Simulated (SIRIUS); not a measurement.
# InAs (P6_3mc) in SIRIUS: equation of state

Aim: energy against volume of InAs in PBEsol, for its equilibrium volume and stiffness.

All numbers are computed with SIRIUS 7.12.0; they aren't measurements. Logs are shortened: lines on timing, memory, paths and dates and some standing lists are left out, and cuts for length are marked. The log counts tension as positive stress, the text compression.

## 1. The crystal as given

The structure is hexagonal, space group P6_3mc (No. 186). The conventional cell has a = 4.311 Å, b = 4.311 Å, c = 7.089 Å, α = 90.00°, β = 90.00°, γ = 120.00°. In (site symmetry 3m) is surrounded by 4 As at 2.64 to 2.65 Å. As (site symmetry 3m) has 4 In at 2.64 to 2.65 Å as nearest neighbours.

Measurements of this composition are mostly on another form, of space group No. 216.

## 2. Equation of state, PBEsol, 26.82 Å³/atom (volume scaled by 0.94)

sirius.json reads:

```json
{
  "control": {
    "processing_unit": "cpu",
    "std_evp_solver_name": "lapack",
    "gen_evp_solver_name": "lapack",
    "verbosity": 2,
    "print_forces": false,
    "ortho_rf": true,
    "use_second_variation": true,
    "rmt_max": 3.0,
    "num_bands_to_print": 24,
    "save_wf": true
  },
  "parameters": {
    "electronic_structure_method": "full_potential_lapwlo",
    "xc_functionals": ["XC_GGA_X_PBE_SOL", "XC_GGA_C_PBE_SOL"],
    "core_relativity": "dirac",
    "valence_relativity": "iora",
    "num_fv_states": 53,
    "smearing": "fermi_dirac",
    "smearing_width": 0.0018374661,
    "pw_cutoff": 20,
    "gk_cutoff": 3.61,
    "lmax_apw": 10,
    "lmax_rho": 8,
    "lmax_pot": 8,
    "num_mag_dims": 0,
    "auto_rmt": 0,
    "ngridk": [7, 7, 4],
    "shiftk": [0, 0, 0],
    "num_dft_iter": 80,
    "energy_tol": 1e-07,
    "density_tol": 1e-05,
    "use_symmetry": true
  },
  "settings": {"tol_ne": 1e-10},
  "iterative_solver": {"type": "exact"},
  "mixer": {"type": "anderson", "beta": 0.5, "max_history": 8},
  "unit_cell": {
    "lattice_vectors": [[7.9810452315, 0.0, 0.0], [-3.9905226158, 6.9117879193, 0.0], [0.0, 0.0, 13.1224016052]],
    "atom_types": ["As", "In"],
    "atom_files": {"As": "As.json", "In": "In.json"},
    "atoms": {
      "As": [[0.3333333333, 0.6666666667, 0.37491186], [0.6666666667, 0.3333333333, 0.87491186]],
      "In": [[0.3333333333, 0.6666666667, 0.00058814], [0.6666666667, 0.3333333333, 0.50058814]]
    }
  }
}
```

As.json reads:

```json
{
  "name": "arsenic",
  "symbol": "As",
  "number": 33,
  "mass": 74.9216,
  "rmin": 1e-06,
  "rmt": 2.33,
  "nrmt": 800,
  "rinf": 15.07,
  "core": "1s2s2p",
  "valence": [
    {"basis": [{"enu": -0.03, "dme": 0, "n": 0, "auto": 0}, {"enu": -0.03, "dme": 1, "n": 0, "auto": 0}]},
    {"l": 0, "n": 1, "basis": [{"enu": -0.0514, "dme": 0, "n": 0, "auto": 0}]},
    {"l": 1, "n": 2, "basis": [{"enu": 0.07, "dme": 0, "n": 0, "auto": 0}]},
    {"l": 2, "n": 3, "basis": [{"enu": 0.07, "dme": 0, "n": 0, "auto": 0}]},
    {"l": 3, "n": 4, "basis": [{"enu": 0.07, "dme": 0, "n": 0, "auto": 0}]}
  ],
  "lo": [
    {
      "l": 0,
      "basis": [{"enu": -0.0514, "dme": 0, "n": 0, "auto": 0}, {"enu": -0.0514, "dme": 1, "n": 0, "auto": 0}]
    },
    {
      "l": 0,
      "basis": [{"enu": -0.0514, "dme": 1, "n": 0, "auto": 0}, {"enu": -0.0514, "dme": 2, "n": 0, "auto": 0}]
    },
    {
      "l": 0,
      "basis": [{"enu": -6.6808, "dme": 0, "n": 3, "auto": 1}, {"enu": -6.6808, "dme": 1, "n": 3, "auto": 1}]
    },
    {
      "l": 0,
      "basis": [{"enu": -0.0514, "dme": 0, "n": 0, "auto": 0}, {"enu": 2.159, "dme": 0, "n": 0, "auto": 0}]
    },
    {"l": 1, "basis": [{"enu": 0.07, "dme": 0, "n": 0, "auto": 0}, {"enu": 0.07, "dme": 1, "n": 0, "auto": 0}]},
    {
      "l": 1,
      "basis": [{"enu": -4.6309, "dme": 0, "n": 3, "auto": 1}, {"enu": -4.6309, "dme": 1, "n": 3, "auto": 1}]
    },
    {
      "l": 1,
      "basis": [{"enu": -4.6309, "dme": 1, "n": 3, "auto": 1}, {"enu": 0.07, "dme": 0, "n": 0, "auto": 0}]
    },
    {"l": 1, "basis": [{"enu": 0.07, "dme": 0, "n": 0, "auto": 0}, {"enu": 3.4593, "dme": 0, "n": 0, "auto": 0}]},
    {"l": 2, "basis": [{"enu": 0.07, "dme": 0, "n": 0, "auto": 0}, {"enu": 0.07, "dme": 1, "n": 0, "auto": 0}]},
    {
      "l": 2,
      "basis": [{"enu": -1.2385, "dme": 0, "n": 3, "auto": 1}, {"enu": -1.2385, "dme": 1, "n": 3, "auto": 1}]
    },
    {
      "l": 2,
      "basis": [{"enu": -1.2385, "dme": 1, "n": 3, "auto": 1}, {"enu": 0.07, "dme": 0, "n": 0, "auto": 0}]
    },
    {"l": 2, "basis": [{"enu": 0.07, "dme": 0, "n": 0, "auto": 0}, {"enu": 3.9013, "dme": 0, "n": 0, "auto": 0}]},
    {"l": 3, "basis": [{"enu": 0.07, "dme": 0, "n": 0, "auto": 0}, {"enu": 0.07, "dme": 1, "n": 0, "auto": 0}]},
    {"l": 3, "basis": [{"enu": 0.07, "dme": 0, "n": 0, "auto": 0}, {"enu": 3.2751, "dme": 0, "n": 0, "auto": 0}]}
  ],
  "free_atom": [... radial grid and density of the free atom, the start of the SCF ...]
}
```

In.json reads:

```json
{
  "name": "indium",
  "symbol": "In",
  "number": 49,
  "mass": 114.818,
  "rmin": 1e-06,
  "rmt": 2.48,
  "nrmt": 800,
  "rinf": 19.56,
  "core": "1s2s2p3s3p3d",
  "valence": [
    {"basis": [{"enu": -0.03, "dme": 0, "n": 0, "auto": 0}, {"enu": -0.03, "dme": 1, "n": 0, "auto": 0}]},
    {"l": 0, "n": 1, "basis": [{"enu": 0.0142, "dme": 0, "n": 0, "auto": 0}]},
    {"l": 1, "n": 2, "basis": [{"enu": 0.07, "dme": 0, "n": 0, "auto": 0}]},
    {"l": 2, "n": 3, "basis": [{"enu": 0.07, "dme": 0, "n": 0, "auto": 0}]},
    {"l": 3, "n": 4, "basis": [{"enu": 0.07, "dme": 0, "n": 0, "auto": 0}]}
  ],
  "lo": [
    {
      "l": 0,
      "basis": [{"enu": 0.0142, "dme": 0, "n": 0, "auto": 0}, {"enu": 0.0142, "dme": 1, "n": 0, "auto": 0}]
    },
    {
      "l": 0,
      "basis": [{"enu": -4.2073, "dme": 0, "n": 4, "auto": 1}, {"enu": -4.2073, "dme": 1, "n": 4, "auto": 1}]
    },
    {
      "l": 0,
      "basis": [{"enu": -4.2073, "dme": 1, "n": 4, "auto": 1}, {"enu": 0.0142, "dme": 0, "n": 0, "auto": 0}]
    },
    {
      "l": 0,
      "basis": [{"enu": 0.0142, "dme": 0, "n": 0, "auto": 0}, {"enu": 2.6156, "dme": 0, "n": 0, "auto": 0}]
    },
    {"l": 1, "basis": [{"enu": 0.07, "dme": 0, "n": 0, "auto": 0}, {"enu": 0.07, "dme": 1, "n": 0, "auto": 0}]},
    {
      "l": 1,
      "basis": [{"enu": -2.6947, "dme": 0, "n": 4, "auto": 1}, {"enu": -2.6947, "dme": 1, "n": 4, "auto": 1}]
    },
    {
      "l": 1,
      "basis": [{"enu": -2.6947, "dme": 1, "n": 4, "auto": 1}, {"enu": 0.07, "dme": 0, "n": 0, "auto": 0}]
    },
    {"l": 1, "basis": [{"enu": 0.07, "dme": 0, "n": 0, "auto": 0}, {"enu": 3.0617, "dme": 0, "n": 0, "auto": 0}]},
    {"l": 2, "basis": [{"enu": 0.07, "dme": 0, "n": 0, "auto": 0}, {"enu": 0.07, "dme": 1, "n": 0, "auto": 0}]},
    {
      "l": 2,
      "basis": [{"enu": -0.5203, "dme": 0, "n": 4, "auto": 1}, {"enu": -0.5203, "dme": 1, "n": 4, "auto": 1}]
    },
    {
      "l": 2,
      "basis": [{"enu": -0.5203, "dme": 1, "n": 4, "auto": 1}, {"enu": 0.07, "dme": 0, "n": 0, "auto": 0}]
    },
    {"l": 2, "basis": [{"enu": 0.07, "dme": 0, "n": 0, "auto": 0}, {"enu": 3.4519, "dme": 0, "n": 0, "auto": 0}]},
    {"l": 3, "basis": [{"enu": 0.07, "dme": 0, "n": 0, "auto": 0}, {"enu": 0.07, "dme": 1, "n": 0, "auto": 0}]},
    {"l": 3, "basis": [{"enu": 0.07, "dme": 0, "n": 0, "auto": 0}, {"enu": 2.8991, "dme": 0, "n": 0, "auto": 0}]}
  ],
  "free_atom": [... radial grid and density of the free atom, the start of the SCF ...]
}
```

sirius_start.json reads:

```json
{
  "control": {
    "processing_unit": "cpu",
    "std_evp_solver_name": "lapack",
    "gen_evp_solver_name": "lapack",
    "verbosity": 1,
    "print_forces": false,
    "ortho_rf": true,
    "use_second_variation": true,
    "rmt_max": 3.0,
    "num_bands_to_print": 24,
    "save_wf": false
  },
  "parameters": {
    "electronic_structure_method": "full_potential_lapwlo",
    "xc_functionals": ["XC_LDA_X", "XC_LDA_C_PW"],
    "core_relativity": "dirac",
    "valence_relativity": "iora",
    "num_fv_states": 53,
    "smearing": "fermi_dirac",
    "smearing_width": 0.0055123983,
    "pw_cutoff": 20,
    "gk_cutoff": 2.88,
    "lmax_apw": 10,
    "lmax_rho": 8,
    "lmax_pot": 8,
    "num_mag_dims": 0,
    "auto_rmt": 0,
    "ngridk": [3, 3, 2],
    "shiftk": [0, 0, 0],
    "num_dft_iter": 30,
    "energy_tol": 0.01,
    "density_tol": 0.05,
    "use_symmetry": true
  },
  "settings": {"tol_ne": 1e-10},
  "iterative_solver": {"type": "exact"},
  "mixer": {"type": "anderson", "beta": 0.5, "max_history": 8},
  "unit_cell": {
    "lattice_vectors": [[7.9810452315, 0.0, 0.0], [-3.9905226158, 6.9117879193, 0.0], [0.0, 0.0, 13.1224016052]],
    "atom_types": ["As", "In"],
    "atom_files": {"As": "As.json", "In": "In.json"},
    "atoms": {
      "As": [[0.3333333333, 0.6666666667, 0.37491186], [0.6666666667, 0.3333333333, 0.87491186]],
      "In": [[0.3333333333, 0.6666666667, 0.00058814], [0.6666666667, 0.3333333333, 0.50058814]]
    }
  }
}
```

Potentials or basis: all-electron FP-LAPW, apw+lo standard.

Run with:

```console
$ OMP_NUM_THREADS=1 sirius.scf --input=sirius_start.json --output=start.json
$ OMP_NUM_THREADS=1 sirius.scf --input=sirius.json --output=output.json --task=1
```

Standard output:

```text
[info] SIRIUS version : 7.12.0
[info] number of MPI ranks           : 1
[info] MPI grid                      : 1 1
[info] maximum number of OMP threads : 1
[fft] FFT context for density and potential
[fft] =====================================
[fft]   plane wave cutoff                     : 20
[fft]   grid size                             : 54 54 90   total : 262440
[fft]   grid limits                           : -26 27   -26 27   -44 45
[fft]   number of G-vectors within the cutoff : 97895
[fft]   number of G-shells                    : 4747
[fft] FFT context for coarse grid
[fft] =====================================
[fft]   plane wave cutoff                     : 7.22
[fft]   grid size                             : 24 24 36   total : 20736
[fft]   grid limits                           : -11 12   -11 12   -17 18
[fft]   number of G-vectors within the cutoff : 4585
[fft]   number of G-shells                    : 284
[unit cell] lattice vectors
[unit cell]   a1 :       7.9810452315      0.0000000000      0.0000000000
[unit cell]   a2 :      -3.9905226158      6.9117879193      0.0000000000
[unit cell]   a3 :       0.0000000000      0.0000000000     13.1224016052
[unit cell] reciprocal lattice vectors
[unit cell]   b1 :       0.7872634630      0.4545267723     -0.0000000000
[unit cell]   b2 :       0.0000000000      0.9090535445      0.0000000000
[unit cell]   b3 :       0.0000000000     -0.0000000000      0.4788136727
[unit cell] unit cell volume :       723.87487168 [a.u.^3]
[unit cell] 1/sqrt(omega)    :         0.03716792
[unit cell] MT volume        :       233.75400481 (32.29%)
[unit cell] IT volume        :       490.12086687 (67.71%)
[unit cell] number of atom types : 2
[unit cell] type id : 0 symbol : As mt_radius :   2.330000 num_atoms : 2
[unit cell] type id : 1 symbol : In mt_radius :   2.480000 num_atoms : 2
[unit cell] total number of atoms : 4
[... 389 lines left out ...]
[diagonalize] ik:   20   -6.616714   -6.616714   -4.542845   -4.542845   -4.542295   -4.542295   -4.542295   -4.542295   -4.072236   -4.072236   -2.547951   -2.547951   -2.547738   -2.547738   -2.547736   -2.547736   -1.134057   -1.134057   -1.133768   -1.133768   -1.133759   -1.133759   -1.133342   -1.133342
[diagonalize] ik:   21   -6.616714   -6.616714   -4.542845   -4.542845   -4.542295   -4.542295   -4.542295   -4.542295   -4.072236   -4.072236   -2.547951   -2.547951   -2.547739   -2.547739   -2.547737   -2.547737   -1.134053   -1.134053   -1.133775   -1.133775   -1.133762   -1.133762   -1.133342   -1.133342
[diagonalize] ik:   22   -6.616714   -6.616714   -4.542846   -4.542846   -4.542295   -4.542295   -4.542295   -4.542295   -4.072236   -4.072236   -2.547951   -2.547951   -2.547741   -2.547741   -2.547738   -2.547738   -1.134052   -1.134052   -1.133783   -1.133783   -1.133767   -1.133767   -1.133348   -1.133348
[diagonalize] ik:   23   -6.616714   -6.616714   -4.542845   -4.542845   -4.542295   -4.542295   -4.542295   -4.542295   -4.072235   -4.072235   -2.547950   -2.547950   -2.547740   -2.547740   -2.547737   -2.547737   -1.134044   -1.134044   -1.133774   -1.133774   -1.133760   -1.133760   -1.133334   -1.133334
[generate_core_charge_density] atom class : 0
[generate_core_charge_density]   n,l,k : 1 0 1  energy :        -429.87495770
[generate_core_charge_density]   n,l,k : 2 0 1  energy :         -54.21824486
[generate_core_charge_density]   n,l,k : 2 1 1  energy :         -48.41720377
[generate_core_charge_density]   n,l,k : 2 1 2  energy :         -47.07488500
[generate_core_charge_density] atom class : 1
[generate_core_charge_density]   n,l,k : 1 0 1  energy :       -1018.48613159
[generate_core_charge_density]   n,l,k : 2 0 1  energy :        -152.20067729
[generate_core_charge_density]   n,l,k : 2 1 1  energy :        -141.93682118
[generate_core_charge_density]   n,l,k : 2 1 2  energy :        -134.19274921
[generate_core_charge_density]   n,l,k : 3 0 1  energy :         -28.61787867
[generate_core_charge_density]   n,l,k : 3 1 1  energy :         -24.47542460
[... 28 lines left out ...]
[find] valence_eval_sum               :    -157.96581906
[find] core_eval_sum                  :   -9538.75369878
[find] kinetic energy                 :   16971.26630275
[find] enuc                           :  -19753.06016661
[find] <rho|V^{XC}>                   :    -629.54115820
[find] <rho|E^{XC}>                   :    -479.20241193
[find] <mag|B^{XC}>                   :       0.00000000
[find] <rho|V^{H}>                    :  -26038.44466239
[find] smearing (-TS)                 :      -0.00004348
[find] SCF correction                 :       0.00008499
[find] Total energy                   :  -16280.21852199 (Ha),  -32560.43704398 (Ry)
[find] Free energy (E-TS)             :  -16280.21856547 (Ha),  -32560.43713095 (Ry)
[find] band gap (eV)                  :       0.00000000
[find] Efermi                         :       0.16277521
[find] iteration : 7, RMS (target) : 3.0209e-06 (1.0000e-05) , energy difference (target) : -3.3520e-08 (1.0000e-07)
[find] converged after 8 SCF iterations!
[find] Charges and magnetic moments
[find] --------------------------------------------------------------------------------
[find] atom      charge    core leakage
[find] --------------------------------------------------------------------------------
[find]    0   31.385133    0.000000e+00
[find]    1   31.385133    0.000000e+00
[find]    2   47.185730    5.011648e-10
[find]    3   47.185730    5.011648e-10
[find] total core leakage    : 1.00232970e-09
[find] interstitial charge   : 6.858270
[find] total charge          : 163.999995
[find] Energy
[find] --------------------------------------------------------------------------------
[find] valence_eval_sum               :    -157.96581906
[find] core_eval_sum                  :   -9538.75369878
[find] kinetic energy                 :   16971.26630275
[find] enuc                           :  -19753.06016661
[find] <rho|V^{XC}>                   :    -629.54115820
[find] <rho|E^{XC}>                   :    -479.20241193
[find] <mag|B^{XC}>                   :       0.00000000
[find] <rho|V^{H}>                    :  -26038.44466239
[find] smearing (-TS)                 :      -0.00004348
[find] SCF correction                 :       0.00008499
[find] Total energy                   :  -16280.21852199 (Ha),  -32560.43704398 (Ry)
[find] Free energy (E-TS)             :  -16280.21856547 (Ha),  -32560.43713095 (Ry)
[find] band gap (eV)                  :       0.00000000
[find] Efermi                         :       0.16277521
```

Wall time 5.9 min (1 thread of Arm Neoverse N1, shared host); peak memory 0.82 GiB.

What came out:

| Property | Result |
| --- | --- |
| Free energy | -443007.3156 eV |
| Band gap on the k mesh | none (metal or under the smearing width) |
| All electrons inside the program's atomic spheres | In 47.19; As 31.39 (radii As 2.33, In 2.48 bohr) |

## 3. Equation of state, PBEsol, 27.39 Å³/atom (volume scaled by 0.96)

sirius.json: that of step 2 with these lines changed.

```diff
@@ -39,3 +39,3 @@
   "unit_cell": {
-    "lattice_vectors": [[7.9810452315, 0.0, 0.0], [-3.9905226158, 6.9117879193, 0.0], [0.0, 0.0, 13.1224016052]],
+    "lattice_vectors": [[8.0372516274, 0.0, 0.0], [-4.0186258138, 6.9604640858, 0.0], [0.0, 0.0, 13.214815929]],
     "atom_types": ["As", "In"],
```

As.json is that of step 2.

In.json is that of step 2.

sirius_start.json: that of step 2 with these lines changed.

```diff
@@ -39,3 +39,3 @@
   "unit_cell": {
-    "lattice_vectors": [[7.9810452315, 0.0, 0.0], [-3.9905226158, 6.9117879193, 0.0], [0.0, 0.0, 13.1224016052]],
+    "lattice_vectors": [[8.0372516274, 0.0, 0.0], [-4.0186258138, 6.9604640858, 0.0], [0.0, 0.0, 13.214815929]],
     "atom_types": ["As", "In"],
```

Potentials or basis: all-electron FP-LAPW, apw+lo standard.

Run with:

```console
$ OMP_NUM_THREADS=1 sirius.scf --input=sirius_start.json --output=start.json
$ OMP_NUM_THREADS=1 sirius.scf --input=sirius.json --output=output.json --task=1
```

Run time: 6.1 min. Hardware: 1 thread of Arm Neoverse N1, shared host; peak memory 0.83 GiB.

The run converged. Its results:

| Property | Result |
| --- | --- |
| Free energy | -443007.3504 eV |
| Band gap on the k mesh | none (metal or under the smearing width) |
| All electrons inside the program's atomic spheres | In 47.17; As 31.36 (radii As 2.33, In 2.48 bohr) |

[end of part 1 of 3]
